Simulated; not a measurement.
InGaP$_{2}$: a faulty run and its cure

The input below was meant for crystalline InGaP$_{2}$, with PBEsol, plane waves and PAW.

```yaml
crystal:
  lattice:
    - [2.0273717651, 1.1705036343, 6.6343427726]
    - [-2.0273717651, 1.1705036343, 6.6343427726]
    - [0.0, -2.3410072687, 6.6343427726]
  atoms:
    - { symbol: In, position: [0.500247, 0.500247, 0.500247] }
    - { symbol: Ga, position: [0.000219, 0.000219, 0.000219] }
    - { symbol: P, position: [0.119575, 0.119575, 0.119575] }
    - { symbol: P, position: [0.629958, 0.629958, 0.629958] }
basis:
  ecutwfc: 420
kpoints:
  mp_grid: { grid: [12, 12, 12] }
hamiltonian:
  xc: pbesol
scf:
  occupations: { method: gaussian, width: 0.02 }
  smearing: 0.1
output:
  forces: true
  stress: true
  eigenvalues: true
```

Command:

```bash
dft run input.yaml --threads 1 --pin off --max-ram 2560MiB --backend cpu --events-out ev --progress --plain --runs-dir out
```

Output, shortened:

```text
Error: YAML parse error: error: line 19 column 3: unknown field `smearing`, expected one of max_iter, algorithm, n_extra_bands, self_checks, convergence, lower_state_search, omitted_lower_state_checks, lower_solution_reach, mixing, occupations, eigensolver, initial_density, exx
  --> <input>:19:3
   |
17 | scf:
18 |   occupations: { method: gaussian, width: 0.02 }
19 |   smearing: 0.1
   |   ^ unknown field `smearing`, expected one of max_iter, algorithm, n_extra_bands, self_checks, convergence, lower_state_search, omitted_lower_state_checks, lower_solution_reach, mixing, occupations, eigensolver, initial_density, exx
20 | output:
21 |   forces: true
   |
```

Question: What is wrong, and how is it cured?

Answer: The fault is a key that the program doesn't know. The parser takes only the keys that it knows. The cure is the key removed, its setting being given under the right name.

Mended input, as a difference:

```diff
 scf:
-  smearing: 0.1
```

Result of the mended run: a pressure of -2.60 GPa, a largest force of 0.057 eV/Å, a gap on the mesh of 0.48 eV.

Time of the mended run: 27 s on 1 thread of Intel(R) Xeon(R) 6975P-C (Granite Rapids), on a shared host, peak memory 0.61 GiB.